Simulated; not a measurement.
Input and command of a calculation (plane waves; scalar-relativistic PAW potentials unless the input names others):

```yaml
crystal:
  lattice:
    - [0.0, -3.6224438911, 0.0]
    - [0.0, 0.0, -4.963797418]
    - [12.9036257071, -1.8112219456, 0.0]
  atoms:
    - { symbol: Ti, position: [0.6434719298, 0.6294133798, 0.2130561403] }
    - { symbol: Ti, position: [0.3934719298, 0.6294133798, 0.7130561403] }
    - { symbol: Ti, position: [0.2315280702, 0.3705866202, 0.0369438597] }
    - { symbol: Ti, position: [-0.0184719299, 0.3705866202, 0.5369438597] }
    - { symbol: Ti, position: [0.1065280701, 0.1294133798, 0.2869438597] }
    - { symbol: Ti, position: [-0.1434719299, 0.1294133798, 0.7869438597] }
    - { symbol: Ti, position: [0.2684719298, 0.8705866202, 0.9630561403] }
    - { symbol: Ti, position: [0.5184719298, 0.8705866202, 0.4630561403] }
    - { symbol: Si, position: [0.6764697173, 0.1463727589, 0.1470605653] }
    - { symbol: Si, position: [0.4264697173, 0.1463727589, 0.6470605653] }
    - { symbol: Si, position: [0.1985302826, 0.8536272411, 0.1029394347] }
    - { symbol: Si, position: [-0.0514697174, 0.8536272411, 0.6029394347] }
    - { symbol: Si, position: [0.0735302826, 0.6463727589, 0.3529394347] }
    - { symbol: Si, position: [-0.1764697174, 0.6463727589, 0.8529394347] }
    - { symbol: Si, position: [0.3014697173, 0.3536272411, 0.8970605653] }
    - { symbol: Si, position: [0.5514697173, 0.3536272411, 0.3970605653] }
basis:
  ecutwfc: 420
kpoints:
  mp_grid: { grid: [11, 8, 3] }
hamiltonian:
  xc: pbesol
scf:
  occupations: { method: cold, width: 0.025 }
output:
  forces: true
  eigenvalues: true
  stress: true
```

```bash
dft run input.yaml --threads 2 --pin off --max-ram 5120MiB --backend cpu --events-out ev --progress --plain --runs-dir out
```

Abridged log:
```
Warning: crystal.symmetry: narrowed to the stabiliser of the k-point mesh — unitary ops 4 → 2; excluded 2 operations that carry a point of the 11×8×3 mesh (shift [0, 0, 0]) off the mesh (the run samples exactly the mesh kpoints.mp_grid names, as under crystal.symmetry.detect: false, and its converged state has the mesh's symmetry, not the crystal's; ε∞, the Born charges and the force constants of a linear response (`dielectric:` by the response, `phonons.method: dfpt`) are averaged over those of the crystal's operations that the state keeps within a tolerance, where `mesh_tensors`, `unaveraged ...
Basis set: ecut = 420 eV, 4529 PW (Γ), exchange–correlation on 50×72×180 points (8 copies of the dense FFT grid, shifted against one another)
Bands: 80, of which v1, the nominal top of the filled ones, is band 64 counted from 1 (63 counted from 0)
Symmetry: 2 space group operations
k-points: 85 of 264 (time reversal used)
SCF iter   1: F=—  HF=-24765.478354 eV  |F-HF|=—  |Δ(HF+E_count)|=         —  Δρ=1.58e-2  dr2=4.15e0  ethr=1.77e-3  ⟨swp⟩=6.3  Hψ=28858  notcnv=0  defer=41
SCF iter   2: F=—  HF=-24765.378061 eV  |F-HF|=—  |Δ(HF+E_count)|=   1.00e-1  S|Δr|=    0.00e0  Δρ=7.47e-3  dr2=1.03e0  ethr=1.77e-3  ⟨swp⟩=1.0  Hψ=7823  notcnv=0  defer=57
SCF iter   3: F=—  HF=-24765.337930 eV  |F-HF|=—  |Δ(HF+E_count)|=   4.01e-2  S|Δr|=    0.00e0  Δρ=1.81e-3  dr2=1.04e-1  ethr=8.01e-4  ⟨swp⟩=1.2  Hψ=6061  notcnv=0  defer=156
SCF iter   4: F=—  HF=-24765.333655 eV  |F-HF|=—  |Δ(HF+E_count)|=   4.28e-3  S|Δr|=    0.00e0  Δρ=5.61e-4  dr2=6.15e-3  ethr=8.11e-5  ⟨swp⟩=2.1  Hψ=6571  notcnv=0  defer=784
SCF iter   5: F=—  HF=-24765.333229 eV  |F-HF|=—  |Δ(HF+E_count)|=   4.26e-4  S|Δr|=    0.00e0  Δρ=1.87e-4  dr2=2.51e-4  ethr=4.80e-6  ⟨swp⟩=2.0  Hψ=6761  notcnv=0  defer=784
SCF iter   6: F=—  HF=-24765.333197 eV  |F-HF|=—  |Δ(HF+E_count)|=   3.19e-5  S|Δr|=    0.00e0  Δρ=8.64e-5  dr2=2.63e-5  ethr=1.96e-7  ⟨swp⟩=2.0  Hψ=7910  notcnv=0  defer=784
SCF iter   7: F=—  HF=-24765.333274 eV  |F-HF|=—  |Δ(HF+E_count)|=   7.66e-5  S|Δr|=    0.00e0  Δρ=3.83e-5  dr2=4.31e-6  ethr=2.05e-8  ⟨swp⟩=2.0  Hψ=10902  notcnv=0  defer=784
SCF iter   8: F=—  HF=-24765.333273 eV  |F-HF|=—  |Δ(HF+E_count)|=   1.06e-6  S|Δr|=    0.00e0  Δρ=7.86e-6  dr2=2.33e-7  ethr=3.37e-9  ⟨swp⟩=2.1  Hψ=9321  notcnv=0  defer=784
SCF iter   9: F=-24765.333273 eV  HF=-24765.333273 eV  |F-HF|=1.20e-8  |Δ(HF+E_count)|=   2.02e-8  S|Δr|=    0.00e0  Δρ=2.23e-6  dr2=1.79e-8  ethr=7.81e-11  ⟨swp⟩=11.7  Hψ=28767  notcnv=0
SCF 1 converged in 9 iterations: F = -24765.333273 eV  dr2 = 1.79e-8
SCF converged after 9 iterations
Stability not checked: this state was not tested for a lower state beside it, because cold or Methfessel-Paxton smearing, or corrected tetrahedra, fill the levels in a way that the test cannot read (fill_not_monotonic; see scf.lower_state_search)
Free energy (F): -24765.333273 eV
Harris-Foulkes:  -24765.333273 eV  (|F-HF|=1.20e-8)
Internal energy: -24765.332735 eV  (E = F + TS)
E sigma→0 (E₀):  -24765.333093 eV
Entropy (-TS):   -0.000538 eV (-0.034 meV/atom)
Fermi energy:    13.078515 eV
--- Forces (eV/Å), atoms counted from 1 ---
  atom   1  Ti     0.26034608     0.00251791     0.26067987
  atom   2  Ti    -0.14278443     0.00304787     0.12659093
  atom   3  Ti    17.67792134     0.00146751    -0.61774847
  atom   4  Ti     0.02696294    -0.00246285     0.00258790
  atom   5  Ti     0.14278443    -0.00304787     0.12659093
  atom   6  Ti    -0.26034608    -0.00251791     0.26067987
  atom   7  Ti   -17.67792134    -0.00146751    -0.61774847
  atom   8  Ti    -0.02696294     0.00246285     0.00258790
  atom   9  Si    -0.15171411    -0.00136973    -0.01531599
  atom  10  Si     0.10517889    -0.00154047     0.03074999
  atom  11  Si    15.09861385    -0.00254292     0.26199476
  atom  12  Si    -0.01516316    -0.00015385    -0.04954291
  atom  13  Si    -0.10517889     0.00154047     0.03074999
  atom  14  Si     0.15171411     0.00136973    -0.01531599
  atom  15  Si   -15.09861385     0.00254292     0.26199476
  atom  16  Si     0.01516316     0.00015385    -0.04954291
--- Stress (GPa, compression-positive) ---
       39.790509       0.006258       0.000000
        0.006258       2.506308       0.000000
        0.000000       0.000000       2.147169
  P = ⅓ Tr σ = 14.8147 GPa (148.147 kbar)
```

Apart from outputs and empty bands, the input differs from a reference run on usual settings in scf.occupations.method: "gaussian" → "cold"; scf.occupations.width: 0.15 → 0.025. The reference, at the same geometry (not necessarily relaxed), gave pressure 14.84 GPa, largest force 17.555 eV/Å, no gap on the mesh. This run converged in 9 SCF iterations (reference: 9) with an energy at zero smearing 0.23 meV/atom above the reference's, pressure 14.81 GPa, largest force 17.689 eV/Å, no gap on the mesh.

It took 32 s on 2 threads of AMD EPYC 9R45 96-Core Processor (Zen 5), with other jobs on the host, peak memory 1.3 GiB.